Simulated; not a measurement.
Run record: phonons of NbIr (P4/mmm)

Level of theory: PBEsol, PAW on the program's default frozen-core files (fitted under PBE), scalar-relativistic.

The cell is the relaxed one with its volume scaled by 0.985.

Command line:

```sh
dft run input.yaml --threads 2 --pin off --max-ram 6144MiB --backend cpu --events-out ev --progress --plain --runs-dir out
```

input.yaml:

```yaml
crystal:
  lattice:
    - [2.82567105498, 0.0, 0.0]
    - [0.0, 2.82567105498, 0.0]
    - [0.0, 0.0, 3.83898216255]
  atoms:
    - { symbol: Nb, position: [0.5, 0.5, 0.5] }
    - { symbol: Ir, position: [0.0, 0.0, 0.0] }
kpoints:
  mp_grid: { grid: [14, 14, 10] }
scf:
  occupations: { method: fermi_dirac, width: 0.08 }
hamiltonian:
  xc: pbesol
  pseudopotentials: { kind: paw }
phonons:
  qmesh: [2, 2, 2]
  qpath:
    path:
      - [0.0, 0.0, 0.0]
      - [0.0, 0.5, 0.0]
      - [0.5, 0.5, 0.0]
      - [0.0, 0.0, 0.0]
      - [0.0, 0.0, 0.5]
      - [0.0, 0.5, 0.5]
      - [0.5, 0.5, 0.5]
      - [0.0, 0.0, 0.5]
      - [0.0, 0.5, 0.0]
    npoints: 6
  temperatures: { t_min: 0, t_max: 1000, t_step: 100 }
```

Output (shortened where marked):

```
Warning: RAYON_NUM_THREADS=2 ignored (pool sized by the plan → 2); use --threads N
Engine: dft, x86_64-unknown-linux-gnu
Pseudopotentials: kind: paw
Pseudopotential: Nb, paw, valence charge 13, recommended cutoff 420 eV (normal), Nb.paw
Pseudopotential: Ir, paw, valence charge 17, recommended cutoff 420 eV (normal), Ir.paw
Functional definition: PBEsol
  exchange = pbesol_x
  correlation = pbesol_c
Crystal: 8 atoms, lattice volume = 122.608 Å³
Basis set: ecut = 420 eV, 2411 PW (Γ), exchange–correlation on 40×80×108 points (8 copies of the dense FFT grid, shifted against one another)
Bands: 72, of which v1, the nominal top of the filled ones, is band 60 counted from 1 (59 counted from 0)
Symmetry: 32 space group operations
k-points: 96 of 490
Non-local potential: Nb, projectors of the file, l = 0: 3, l = 1: 2, l = 2: 2, l = 3: 1
Non-local potential: Ir, projectors of the file, l = 0: 3, l = 1: 2, l = 2: 2, l = 3: 1
PAW form: soft (Blöchl's): semilocal exchange-correlation on the pseudo side does not see the compensation charge
PAW frozen core: Nb, regenerated for the run's functional, and the local potential with it (the file was generated under x = pbe(κ = 0.804, μ = 0.2195149727645171), c = pbe(β = 0.06672455060314922))
PAW frozen core: Ir, regenerated for the run's functional, and the local potential with it (the file was generated under x = pbe(κ = 0.804, μ = 0.2195149727645171), c = pbe(β = 0.06672455060314922))
PAW one-centre angular grid: Nb, 590 points (default); XC on 64 Gauss nodes
PAW one-centre angular grid: Ir, 590 points (default); XC on 64 Gauss nodes
Initial density: handed on by an earlier stage of this run
Initial wavefunctions: those handed on with the density
Functional: x = pbesol(κ = 0.804, μ = 0.12345679012345678), c = pbesol(β = 0.046)
SCF iter   1: F=—  HF=-65182.248417 eV  |F-HF|=—  |Δ(HF+E_count)|=         —  Δρ=3.79e-8  dr2=1.08e-12  ethr=1.00e-12  ⟨swp⟩=5.6  Hψ=19487  notcnv=0
preconditioner: auto → Kerker (q_TF=auto, 2.719 Å⁻¹)  [metal: Δε(μ)=0.011 eV  Ē_g=5.234 eV  σ=0.080 eV  W_gap=0.03  n_scr=44 (ndim 8)  ℏωp=25.1 eV  f_vac=0.000  D(μ)=6.48/eV (n_scr^D=60)]
SCF iter   2: F=-65182.248417 eV  HF=-65182.248417 eV  |F-HF|=0.00e0  |Δ(HF+E_count)|=  1.46e-11  Δρ=2.12e-8  dr2=3.74e-13  ethr=1.00e-12  ⟨swp⟩=2.0  Hψ=13062  notcnv=0
SCF 1 converged in 2 iterations: F = -65182.248417 eV  dr2 = 3.74e-13
  greatest PAW one-centre occupation: 1.000 electrons in one spin orbital (limit 2), on the Ir atom at site 7 (counted from 0), in its partial waves of l = 0
Crystal: 2 atoms, lattice volume = 30.652 Å³
Basis set: ecut = 420 eV, 617 PW (Γ), exchange–correlation on 40×40×54 points (8 copies of the dense FFT grid, shifted against one another)
Bands: 19, of which v1, the nominal top of the filled ones, is band 15 counted from 1 (14 counted from 0)
Symmetry: 16 space group operations
k-points: 216 of 1960
Initial density: read from a saved state, or passed on in memory by an earlier SCF of this step, an earlier step, the calling program or the single point that the run made first
Initial wavefunctions: pseudopotential atomic-orbital guess
[... 74 lines left out ...]
SCF iter   2: F=—  HF=-65182.248377 eV  |F-HF|=—  |Δ(HF+E_count)|=   2.09e-5  Δρ=8.74e-5  dr2=1.41e-5  ethr=2.65e-8  ⟨swp⟩=1.0  Hψ=10298  notcnv=0  defer=128
SCF iter   3: F=—  HF=-65182.248374 eV  |F-HF|=—  |Δ(HF+E_count)|=   2.85e-6  Δρ=9.48e-6  dr2=6.18e-7  ethr=1.17e-8  ⟨swp⟩=2.3  Hψ=13468  notcnv=0  defer=128
SCF iter   4: F=—  HF=-65182.248374 eV  |F-HF|=—  |Δ(HF+E_count)|=   2.98e-7  Δρ=3.49e-6  dr2=5.19e-8  ethr=5.15e-10  ⟨swp⟩=2.1  Hψ=11758  notcnv=0  defer=128
SCF iter   5: F=—  HF=-65182.248374 eV  |F-HF|=—  |Δ(HF+E_count)|=   7.57e-9  Δρ=7.52e-7  dr2=5.04e-9  ethr=4.32e-11  ⟨swp⟩=2.0  Hψ=11691  notcnv=0  defer=128
SCF iter   6: F=—  HF=-65182.248374 eV  |F-HF|=—  |Δ(HF+E_count)|=  6.26e-10  Δρ=2.13e-7  dr2=5.69e-11  ethr=4.20e-12  ⟨swp⟩=2.0  Hψ=12014  notcnv=0  defer=128
SCF iter   7: F=-65182.248374 eV  HF=-65182.248374 eV  |F-HF|=1.46e-11  |Δ(HF+E_count)|=  2.91e-11  Δρ=4.86e-8  dr2=3.68e-12  ethr=1.00e-12  ⟨swp⟩=5.1  Hψ=40980  notcnv=0
SCF 9 converged in 7 iterations: F = -65182.248374 eV  dr2 = 3.68e-12
SCF converged after 2 iterations
Free energy (F): -65182.248417 eV
Harris-Foulkes:  -65182.248417 eV  (|F-HF|=0.00e0)
Internal energy: -65182.112180 eV  (E = F + TS)
E sigma→0 (E₀):  -65182.180299 eV
Entropy (-TS):   -0.136237 eV (-17.030 meV/atom)
Fermi energy:    22.278280 eV
--- Per-component energies (eV) ---
  E_band       = -590.378706
  E_kinetic    = 4082.939396
  E_local      = -7276.898735  (includes V_loc(G=0)·N_el)
  E_nonlocal   = 787.094602
  E_hartree    = 2623.791713
  E_xc         = -1770.291753
  E_vxc        = -2057.197407  (∫ρ·V_xc dr)
  E_paw        = -48425.765791  (= ΣΔE_a)
  E_vpaw       = -1373.900218  (= ΣTr[D̂ρ^β])
  E_aug_tail   = 0.000257  (compensation charges beyond the density's cutoff)
  E_ewald      = -15204.797844
  E_core_change = 1.815975  (= ΣΔE_core)
  E_smearing   = -0.136237  (= −TS)
  E_closure    = 0.000000  (closes the sum)
  Σ components = -65182.248417   (vs F -65182.248417, Δ=0.00e0)
--- Forces (eV/Å), atoms counted from 1 ---
  atom   1  Nb    -0.00000000     0.00000000     0.00000000
  atom   2  Ir     0.00000000    -0.00000000    -0.00000000
  atom   3  Nb    -0.00000000     0.00000000     0.00000000
  atom   4  Ir     0.00000000     0.00000000     0.00000000
  atom   5  Nb     0.00000000    -0.00000000     0.00000000
  atom   6  Ir     0.00000000     0.00000000     0.00000000
  atom   7  Nb     0.00000000     0.00000000     0.00000000
  atom   8  Ir     0.00000000    -0.00000000    -0.00000000
  max |Σ_I F_I| component: 4.26e-29 eV/Å
--- Phonons: 6 displaced members + 2 references (amplitude of the first 0.0025 Å, Σ member SCF iterations 40) ---
  ASR residual: 2.321e-4 → 0.000e0 eV/Å²; symmetrization residual: 7.732e-5 eV/Å²
  largest component of a force at the reference: 2.4e-29 eV/Å
  ASR residual per site (eV/Å²): 2.32e-4 1.71e-4
  Γ frequencies (cm⁻¹): 0.00 0.00 0.00 156.57 156.57 216.74
--- Phonons (by wavevector): 6 wavevectors in 2 supercells ---
  supercell 1 (4 cells, vectors [1, 0, 0], [0, 2, 0], [0, 0, 2] in multiples of the cell's): 4 displaced members by 0.0025 Å; free energy -65182.248417 eV; taken off its force constants: by the sum rule 2.3e-4, by the ...
  symmetry images taken by strict's conditions (phonons.symmetry_images: auto; settled by no image being taken that strict refuses)
  supercell 2 (4 cells, vectors [1, -1, 0], [0, 2, 0], [0, 0, 2] in multiples of the cell's): 2 displaced members by 0.0025 Å; free energy -65182.248417 eV; taken off its force constants: by the sum rule 3.0e-4, by the ...
  symmetry images taken by strict's conditions (phonons.symmetry_images: auto; settled by no image being taken that strict refuses)
  q = [0.0000, 0.0000, 0.0000] (star 1, supercell 1; hermiticity 2.90e-17, symmetrization 2.95e-6): -0.00 0.00 0.00 156.57 156.57 216.74
  q = [0.0000, 0.0000, -0.5000] (star 1, supercell 1; hermiticity 8.66e-17, symmetrization 5.33e-6): 94.09 94.09 137.42 154.19 154.19 237.60
  q = [0.0000, -0.5000, 0.0000] (star 2, supercell 1; hermiticity 1.72e-16, symmetrization 2.90e-17): 115.99 118.86 126.27 166.64 185.00 282.10
  q = [0.0000, -0.5000, -0.5000] (star 2, supercell 1; hermiticity 1.28e-16, symmetrization 1.45e-17): 88.89 107.73 112.45 120.05 201.25 250.71
  q = [-0.5000, -0.5000, 0.0000] (star 1, supercell 2; hermiticity 1.32e-16, symmetrization 4.65e-16): 111.70 139.88 163.65 163.65 258.19 258.19
  q = [-0.5000, -0.5000, -0.5000] (star 1, supercell 2; hermiticity 1.63e-16, symmetrization 6.98e-16): 137.28 156.85 165.12 165.12 271.87 271.87
  joined force constants: q→R imaginary residual 1.67e-17
  density of states and harmonic sums: on the 22×22×16 q-mesh, interpolated from the force constants of a 2×2×2 supercell (no non-analytic term)
  largest difference from the sums on the solved wave vectors: F 6.28e-2 eV, S 9.51e-5 and C_V 3.23e-5 eV/K
```

The run converged.

### Harmonic thermodynamics

Harmonic phonons of a crystal by Kohn-Sham DFT at the given cell, standard atomic masses, acoustic sum rule imposed; negative wavenumbers are unstable modes; sums over wave vectors interpolated from the q mesh.

| Item | Value |
| --- | --- |
| Zero point energy | 29.83 meV/atom |

```csv
temperature (K),phonon heat capacity (k_B/atom),phonon entropy (k_B/atom),phonon free energy (meV/atom)
100,1.959,1.284,26.09
200,2.665,2.922,7.5
300,2.843,4.043,-22.79
400,2.91,4.871,-61.35
500,2.942,5.524,-106.2
600,2.959,6.062,-156.2
700,2.97,6.519,-210.5
800,2.977,6.917,-268.4
900,2.982,7.268,-329.6
1000,2.985,7.582,-393.6
```

**Zone-centre phonons**

Optical zone-centre levels upwards with Mulliken labels, activity, and the element with most of the kinetic energy.

```json
{
  "Point group": "4/mmm"
}
```

| number | phonon wavenumber (cm⁻¹) | label | infrared | raman | lead element |
| --- | --- | --- | --- | --- | --- |
| 1 | 156.6 | Eu | yes | no | Nb |
| 2 | 216.7 | A2u | yes | no | Nb |

Phonons on the q mesh:

One row a degenerate set, branches counted upwards.

- Unstable phonons: no

| point | q a (r.l.u.) | q b (r.l.u.) | q c (r.l.u.) | branch | phonon wavenumber (cm⁻¹) | degeneracy |
| --- | --- | --- | --- | --- | --- | --- |
| Gamma | 0 | 0 | 0 | 4 | 156.6 | 2 |
| Gamma | 0 | 0 | 0 | 6 | 216.7 | 1 |
| X | 0.5 | 0 | 0 | 1 | 116 | 1 |
| X | 0.5 | 0 | 0 | 2 | 118.9 | 1 |
| X | 0.5 | 0 | 0 | 3 | 126.3 | 1 |
| X | 0.5 | 0 | 0 | 4 | 166.6 | 1 |
| X | 0.5 | 0 | 0 | 5 | 185 | 1 |
| X | 0.5 | 0 | 0 | 6 | 282.1 | 1 |
| M | 0.5 | 0.5 | 0 | 1 | 111.7 | 1 |
| M | 0.5 | 0.5 | 0 | 2 | 139.9 | 1 |
| M | 0.5 | 0.5 | 0 | 3 | 163.6 | 2 |
| M | 0.5 | 0.5 | 0 | 5 | 258.2 | 2 |
| Z | 0 | 0 | 0.5 | 1 | 94.1 | 2 |
| Z | 0 | 0 | 0.5 | 3 | 137.4 | 1 |
| Z | 0 | 0 | 0.5 | 4 | 154.2 | 2 |
| Z | 0 | 0 | 0.5 | 6 | 237.6 | 1 |
| R | 0.5 | 0 | 0.5 | 1 | 88.9 | 1 |
| R | 0.5 | 0 | 0.5 | 2 | 107.7 | 1 |
| R | 0.5 | 0 | 0.5 | 3 | 112.4 | 1 |
| R | 0.5 | 0 | 0.5 | 4 | 120 | 1 |
| R | 0.5 | 0 | 0.5 | 5 | 201.2 | 1 |
| R | 0.5 | 0 | 0.5 | 6 | 250.7 | 1 |
| A | 0.5 | 0.5 | 0.5 | 1 | 137.3 | 1 |
| A | 0.5 | 0.5 | 0.5 | 2 | 156.8 | 1 |
| A | 0.5 | 0.5 | 0.5 | 3 | 165.1 | 2 |
| A | 0.5 | 0.5 | 0.5 | 5 | 271.9 | 2 |

Known limits: frozen-core PAW files fitted under PBE, their cores solved anew for the functional of the run; responses of metals move with mesh and smearing; no spin-orbit coupling on heavy atoms; cell scaled away from its relaxed volume; coarse q mesh; activity by symmetry alone, a metal screens infrared modes.

Cost: 4.5 min on 2 threads of AMD EPYC 7R43 64-Core Processor (Zen 3), on a shared host, peak memory 1.4 GiB.
